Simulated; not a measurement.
# HgTe (Coloradoite) (F-43m): a series of runs, part 2 of 2

The steps go on from the part before.

## 4. Single point, PBEsol+D3(BJ), 31.22 Å³/atom (volume scaled by 0.94)

input.yaml reads:

```yaml
crystal:
  lattice:
    - [0.0, 3.1488795465, 3.1488795465]
    - [3.1488795465, 0.0, 3.1488795465]
    - [3.1488795465, 3.1488795465, 0.0]
  atoms:
    - { symbol: Hg, position: [0.0, 0.0, 0.0] }
    - { symbol: Te, position: [0.75, 0.75, 0.75] }
hamiltonian:
  xc: pbesol
  pseudopotentials: { kind: paw }
  dispersion: d3bj
kpoints:
  mp_grid: { grid: [7, 7, 7] }
scf:
  occupations: { method: fermi_dirac, width: 0.05 }
output:
  forces: true
  stress: true
  eigenvalues: true
```

Potentials or basis: built-in PAW.

Launch:

```sh
> dft run input.yaml --threads 2 --pin off --max-ram 5120MiB --backend cpu --events-out ev --progress --plain --runs-dir out
```

Output:

```text
Warning: RAYON_NUM_THREADS=2 ignored (pool sized by the plan → 2); use --threads N
Engine: dft, x86_64-unknown-linux-gnu
Pseudopotentials: kind: paw
Pseudopotential: Hg, paw, valence charge 20, recommended cutoff 420 eV (normal), Hg.paw
Pseudopotential: Te, paw, valence charge 16, recommended cutoff 420 eV (normal), Te.paw
Functional definition: PBEsol
  exchange = pbesol_x
  correlation = pbesol_c
Crystal: 2 atoms, lattice volume = 62.445 Å³
Basis set: ecut = 420 eV, 1243 PW (Γ), exchange–correlation on 60×60×60 points (8 copies of the dense FFT grid, shifted against one another)
Bands: 22, of which v1, the nominal top of the filled ones, is band 18 counted from 1 (17 counted from 0)
Symmetry: 24 space group operations
Space group: F-43m (ITA 216), of the structure as read, at distance tolerance 4.0e-5 Å
k-points: 20 of 343 (time reversal used)
Non-local potential: Hg, projectors of the file, l = 0: 3, l = 1: 2, l = 2: 2, l = 3: 1
Non-local potential: Te, projectors of the file, l = 0: 2, l = 1: 2, l = 2: 2, l = 3: 2
PAW form: soft (Blöchl's): semilocal exchange-correlation on the pseudo side does not see the compensation charge
PAW frozen core: Hg, regenerated for the run's functional, and the local potential with it (the file was generated under x = pbe(κ = 0.804, μ = 0.2195149727645171), c = pbe(β = 0.06672455060314922))
PAW frozen core: Te, regenerated for the run's functional, and the local potential with it (the file was generated under x = pbe(κ = 0.804, μ = 0.2195149727645171), c = pbe(β = 0.06672455060314922))
PAW one-centre angular grid: Hg, 590 points (default); XC on 64 Gauss nodes
PAW one-centre angular grid: Te, 590 points (default); XC on 64 Gauss nodes
Initial density: superposition of atomic densities (neutral atoms: chi_scale 0, normalization atom), corrected by the library's trained network
Initial wavefunctions: pseudopotential atomic-orbital guess
Functional: x = pbesol(κ = 0.804, μ = 0.12345679012345678), c = pbesol(β = 0.046)
SCF iter   1: F=—  HF=-20570.478989 eV  |F-HF|=—  |Δ(HF+E_count)|=         —  Δρ=2.75e-3  dr2=6.87e-3  ethr=1.77e-3  ⟨swp⟩=6.0  Hψ=2097  notcnv=0
preconditioner: auto → none  [insulator: Δε(μ)=0.638 eV  Ē_g=10.925 eV  σ=0.050 eV  W_gap=0.68  n_scr=14 (ndim 8)  ℏωp=19.9 eV  f_vac=0.163  D(μ)=0.08/eV (n_scr^D=0)  ε∞_Penn≈4.3]
SCF iter   2: F=—  HF=-20570.476710 eV  |F-HF|=—  |Δ(HF+E_count)|=   2.28e-3  Δρ=8.67e-4  dr2=2.73e-4  ethr=1.91e-5  ⟨swp⟩=3.0  Hψ=992  notcnv=0
SCF iter   3: F=—  HF=-20570.476875 eV  |F-HF|=—  |Δ(HF+E_count)|=   1.66e-4  Δρ=3.77e-4  dr2=4.99e-5  ethr=7.58e-7  ⟨swp⟩=2.0  Hψ=481  notcnv=0
SCF iter   4: F=—  HF=-20570.476936 eV  |F-HF|=—  |Δ(HF+E_count)|=   6.05e-5  Δρ=5.45e-5  dr2=2.46e-6  ethr=1.39e-7  ⟨swp⟩=2.0  Hψ=621  notcnv=0
SCF iter   5: F=—  HF=-20570.476935 eV  |F-HF|=—  |Δ(HF+E_count)|=   4.75e-7  Δρ=1.76e-5  dr2=1.87e-7  ethr=6.84e-9  ⟨swp⟩=2.3  Hψ=665  notcnv=0
SCF iter   6: F=-20570.476935 eV  HF=-20570.476935 eV  |F-HF|=4.97e-9  |Δ(HF+E_count)|=   9.43e-8  Δρ=3.17e-6  dr2=3.78e-9  ethr=2.78e-10  ⟨swp⟩=6.2  Hψ=1891  notcnv=0
SCF 1 converged in 6 iterations: F = -20570.476935 eV  dr2 = 3.78e-9
SCF converged after 6 iterations
Free energy (F): -20570.476935 eV
Harris-Foulkes:  -20570.476935 eV  (|F-HF|=4.97e-9)
Internal energy: -20570.476305 eV  (E = F + TS)
E sigma→0 (E₀):  -20570.476620 eV
Entropy (-TS):   -0.000630 eV (-0.315 meV/atom)
Fermi energy:    9.951094 eV
--- Per-component energies (eV) ---
  E_band       = -741.171400
  E_kinetic    = 786.825082
  E_local      = -4637.542552  (includes V_loc(G=0)·N_el)
  E_nonlocal   = -231.920898
  E_hartree    = 2265.960970
  E_xc         = -343.312458
  E_vxc        = -367.233841  (∫ρ·V_xc dr)
  E_paw        = -14385.195353  (= ΣΔE_a)
  E_vpaw       = -823.225177  (= ΣTr[D̂ρ^β])
  E_aug_tail   = 0.000700  (compensation charges beyond the density's cutoff)
  E_ewald      = -4025.228181
  E_disp       = -0.767080  (pairwise vdW)
  E_core_change = 0.703466  (= ΣΔE_core)
  E_smearing   = -0.000630  (= −TS)
  E_closure    = -0.000000  (closes the sum)
  Σ components = -20570.476935   (vs F -20570.476935, Δ=0.00e0)
--- Forces (eV/Å), atoms counted from 1 ---
  atom   1  Hg    -0.00000000    -0.00000000    -0.00000000
  atom   2  Te     0.00000000    -0.00000000     0.00000000
  max |Σ_I F_I| component: 7.86e-17 eV/Å
--- Stress (GPa, compression-positive) ---
        3.484257      -0.000000      -0.000000
       -0.000000       3.484257       0.000000
       -0.000000       0.000000       3.484257
  P = ⅓ Tr σ = 3.4843 GPa (34.843 kbar)
--- Band table (eV; the first three rows and the last of 20) ---
  k-point 0: bands = ["-105.4025", "-53.8052", "-53.8052", "-53.8052", "-27.0307", "-27.0307", "-27.0307", "-27.0184", "-27.0184", "-2.7156", "2.0746", "2.0746", "2.0746", "2.7101", "2.7101", "9.3027", "9.9135", "9.9135", "9.9135", "13.9598", "13.9598", "13.9598"]
  k-point 1: bands = ["-105.4025", "-53.8053", "-53.8052", "-53.8052", "-27.0309", "-27.0307", "-27.0307", "-27.0184", "-27.0184", "-2.5985", "2.1073", "2.1073", "2.1091", "2.7065", "2.7065", "7.7760", "9.6465", "9.6465", "10.6918", "13.9491", "14.2915", "14.2915"]
  k-point 2: bands = ["-105.4025", "-53.8054", "-53.8053", "-53.8053", "-27.0312", "-27.0305", "-27.0305", "-27.0183", "-27.0183", "-2.3177", "2.1735", "2.1735", "2.3011", "2.7107", "2.7107", "5.8412", "9.1454", "9.1454", "10.7252", "14.7475", "14.7475", "15.1930"]
  k-point 19: bands = ["-105.4025", "-53.8054", "-53.8054", "-53.8053", "-27.0314", "-27.0308", "-27.0301", "-27.0183", "-27.0179", "-1.8165", "2.3064", "2.3892", "2.6225", "2.6862", "3.3609", "3.9751", "6.5833", "7.4075", "12.8045", "14.2403", "15.5315", "16.3615"]
```

It took 1.1 s on 2 threads of Intel Xeon Platinum 8375C at 2.90GHz (Ice Lake), shared host; peak memory 0.39 GiB.

What came out:

- Free energy: -20570.4769 eV
- Pressure: 3.5 GPa
- Band gap on the k mesh: none (metal or under the smearing width)

Caveat: pairwise dispersion overbinds metals, which lowers pressure and volume; the PAW data sets come from PBE, with cores solved anew for the run's functional, which leaves a small shift of forces and pressure.

## 5. Single point, PBEsol+D3(BJ), 31.89 Å³/atom (volume scaled by 0.96)

input.yaml: that of step 4 with these lines changed.

```diff
@@ -2,5 +2,5 @@
   lattice:
-    - [0.0, 3.1488795465, 3.1488795465]
-    - [3.1488795465, 0.0, 3.1488795465]
-    - [3.1488795465, 3.1488795465, 0.0]
+    - [0.0, 3.1710554852, 3.1710554852]
+    - [3.1710554852, 0.0, 3.1710554852]
+    - [3.1710554852, 3.1710554852, 0.0]
   atoms:
```

Launch:

```sh
> dft run input.yaml --threads 2 --pin off --max-ram 5120MiB --backend cpu --events-out ev --progress --plain --runs-dir out
```

Wall time 1.2 s (2 threads of Intel Xeon Platinum 8375C at 2.90GHz (Ice Lake), shared host); peak memory 0.39 GiB.

The run converged. Its results:

```
Free energy            : -20570.5004 eV
Pressure               : 2.2 GPa
Band gap on the k mesh : none (metal or under the smearing width)
```

Caveat: pairwise dispersion overbinds metals, which lowers pressure and volume; the PAW data sets come from PBE, with cores solved anew for the run's functional, which leaves a small shift of forces and pressure.

## 6. Single point, PBEsol+D3(BJ), 32.55 Å³/atom (volume scaled by 0.98)

input.yaml: that of step 5 with these lines changed.

```diff
@@ -2,5 +2,5 @@
   lattice:
-    - [0.0, 3.1710554852, 3.1710554852]
-    - [3.1710554852, 0.0, 3.1710554852]
-    - [3.1710554852, 3.1710554852, 0.0]
+    - [0.0, 3.1929255244, 3.1929255244]
+    - [3.1929255244, 0.0, 3.1929255244]
+    - [3.1929255244, 3.1929255244, 0.0]
   atoms:
```

Potentials or basis: built-in PAW.

Launch:

```sh
> dft run input.yaml --threads 2 --pin off --max-ram 5120MiB --backend cpu --events-out ev --progress --plain --runs-dir out
```

Wall time 1.2 s (2 threads of Intel Xeon Platinum 8375C at 2.90GHz (Ice Lake), shared host); peak memory 0.39 GiB.

It converged, with:

```
Free energy            : -20570.5137 eV
Pressure               : 1.0 GPa
Band gap on the k mesh : none (metal or under the smearing width)
```

Caveat: pairwise dispersion overbinds metals, which lowers pressure and volume; the PAW data sets come from PBE, with cores solved anew for the run's functional, which leaves a small shift of forces and pressure.

## 7. Single point, PBEsol+D3(BJ), 33.22 Å³/atom

input.yaml: that of step 6 with these lines changed.

```diff
@@ -2,5 +2,5 @@
   lattice:
-    - [0.0, 3.1929255244, 3.1929255244]
-    - [3.1929255244, 0.0, 3.1929255244]
-    - [3.1929255244, 3.1929255244, 0.0]
+    - [0.0, 3.2145, 3.2145]
+    - [3.2145, 0.0, 3.2145]
+    - [3.2145, 3.2145, 0.0]
   atoms:
```

Launch:

```sh
> dft run input.yaml --threads 2 --pin off --max-ram 5120MiB --backend cpu --events-out ev --progress --plain --runs-dir out
```

Run time: 1.2 s. Hardware: 2 threads of Intel Xeon Platinum 8375C at 2.90GHz (Ice Lake), shared host; peak memory 0.4 GiB.

The run converged. Its results:

* Free energy: -20570.5180 eV
* Pressure: 0.0 GPa
* Band gap on the k mesh: none (metal or under the smearing width)

Caveat: pairwise dispersion overbinds metals, which lowers pressure and volume; the PAW data sets come from PBE, with cores solved anew for the run's functional, which leaves a small shift of forces and pressure.

## 8. Single point, PBEsol+D3(BJ), 33.88 Å³/atom (volume scaled by 1.02)

input.yaml: that of step 7 with these lines changed.

```diff
@@ -2,5 +2,5 @@
   lattice:
-    - [0.0, 3.2145, 3.2145]
-    - [3.2145, 0.0, 3.2145]
-    - [3.2145, 3.2145, 0.0]
+    - [0.0, 3.2357886999, 3.2357886999]
+    - [3.2357886999, 0.0, 3.2357886999]
+    - [3.2357886999, 3.2357886999, 0.0]
   atoms:
@@ -20 +20,5 @@
   eigenvalues: true
+  write_density: true
+  write_potential: true
+  elf: true
+  volumetric_format: npy
```

Launch:

```sh
> dft run input.yaml --threads 2 --pin off --max-ram 5120MiB --backend cpu --events-out ev --progress --plain --runs-dir out
```

It took 1.6 s on 2 threads of Intel Xeon Platinum 8375C at 2.90GHz (Ice Lake), shared host; peak memory 0.4 GiB.

The run converged. Its results:

- Free energy: -20570.5144 eV
- Pressure: -0.9 GPa
- Band gap on the k mesh: none (metal or under the smearing width)

Caveat: pairwise dispersion overbinds metals, which lowers pressure and volume; the PAW data sets come from PBE, with cores solved anew for the run's functional, which leaves a small shift of forces and pressure.

## 9. Single point, PBEsol+D3(BJ), 34.54 Å³/atom (volume scaled by 1.04)

input.yaml reads:

```yaml
crystal:
  lattice:
    - [0.0, 3.2568009036, 3.2568009036]
    - [3.2568009036, 0.0, 3.2568009036]
    - [3.2568009036, 3.2568009036, 0.0]
  atoms:
    - { symbol: Hg, position: [0.0, 0.0, 0.0] }
    - { symbol: Te, position: [0.75, 0.75, 0.75] }
hamiltonian:
  xc: pbesol
  pseudopotentials: { kind: paw }
  dispersion: d3bj
kpoints:
  mp_grid: { grid: [7, 7, 7] }
scf:
  occupations: { method: fermi_dirac, width: 0.05 }
output:
  forces: true
  stress: true
  eigenvalues: true
```

Potentials or basis: built-in PAW.

Launch:

```sh
> dft run input.yaml --threads 2 --pin off --max-ram 5120MiB --backend cpu --events-out ev --progress --plain --runs-dir out
```

It took 1.2 s on 2 threads of Intel Xeon Platinum 8375C at 2.90GHz (Ice Lake), shared host; peak memory 0.39 GiB.

Results (log left out):

```yaml
Free_energy: -20570.5038 eV
Pressure: -1.7 GPa
Band_gap_on_the_k_mesh: none (metal or under the smearing width)
```

Caveat: pairwise dispersion overbinds metals, which lowers pressure and volume; the PAW data sets come from PBE, with cores solved anew for the run's functional, which leaves a small shift of forces and pressure.

## 10. Single point, PBEsol+D3(BJ), 35.21 Å³/atom (volume scaled by 1.06)

input.yaml: that of step 9 with these lines changed.

```diff
@@ -2,5 +2,5 @@
   lattice:
-    - [0.0, 3.2568009036, 3.2568009036]
-    - [3.2568009036, 0.0, 3.2568009036]
-    - [3.2568009036, 3.2568009036, 0.0]
+    - [0.0, 3.2775454177, 3.2775454177]
+    - [3.2775454177, 0.0, 3.2775454177]
+    - [3.2775454177, 3.2775454177, 0.0]
   atoms:
```

Launch:

```sh
> dft run input.yaml --threads 2 --pin off --max-ram 5120MiB --backend cpu --events-out ev --progress --plain --runs-dir out
```

Wall time 1.6 s (2 threads of Intel Xeon Platinum 8375C at 2.90GHz (Ice Lake), shared host); peak memory 0.4 GiB.

Results (log left out):

```
Free energy            : -20570.4870 eV
Pressure               : -2.4 GPa
Band gap on the k mesh : none (metal or under the smearing width)
```

Caveat: pairwise dispersion overbinds metals, which lowers pressure and volume; the PAW data sets come from PBE, with cores solved anew for the run's functional, which leaves a small shift of forces and pressure.

## 11. Equation of state, PBEsol+D3(BJ)

This step only gathers the single runs of the series.

Results:

```
Equilibrium volume                      : 33.23 Å³/atom
Bulk modulus                            : 48 GPa
Pressure derivative of the bulk modulus : 5.1
```

Energy against volume, from the lowest point:
| volume (Å³/atom) | energy (meV/atom) |
| --- | --- |
| 31.223 | 20.53 |
| 31.887 | 8.82 |
| 32.551 | 2.16 |
| 33.215 | 0.00 |
| 33.880 | 1.79 |
| 34.544 | 7.08 |
| 35.208 | 15.48 |

## 12. The runs side by side

```csv
task,level,spin,k mesh,atoms under strain,points for each segment of the path,gap on the mesh (eV),pressure (GPa)
elastic constants,LDA,off,6 × 6 × 6,relaxed,-,none,0.2
band structure,PBE,"SOC, no magnetisation",7 × 7 × 7,-,14,none,4.1
equation of state,PBEsol+D3(BJ),off,7 × 7 × 7,-,-,-,-
```

Alike in all rows: potentials or basis built-in PAW; cell as given; cutoff (eV) 420; smearing fermi-dirac 0.05 eV.

Caveats: elastic constants of metals need much finer meshes, so these are rough (some runs); the PAW data sets come from PBE, with cores solved anew for the run's functional, which leaves a small shift of forces and pressure (some runs).

Total energies depend on the potentials used, so only differences within one code and one set of settings carry meaning.

## 13. Against experiment

Step 11. Measured bulk modulus of HgTe: 43 GPa (a printed reference work, monograph). This calculation gives 48 GPa (+10.7 %). The fit is for a static lattice scaled at fixed shape and fixed fractional positions.
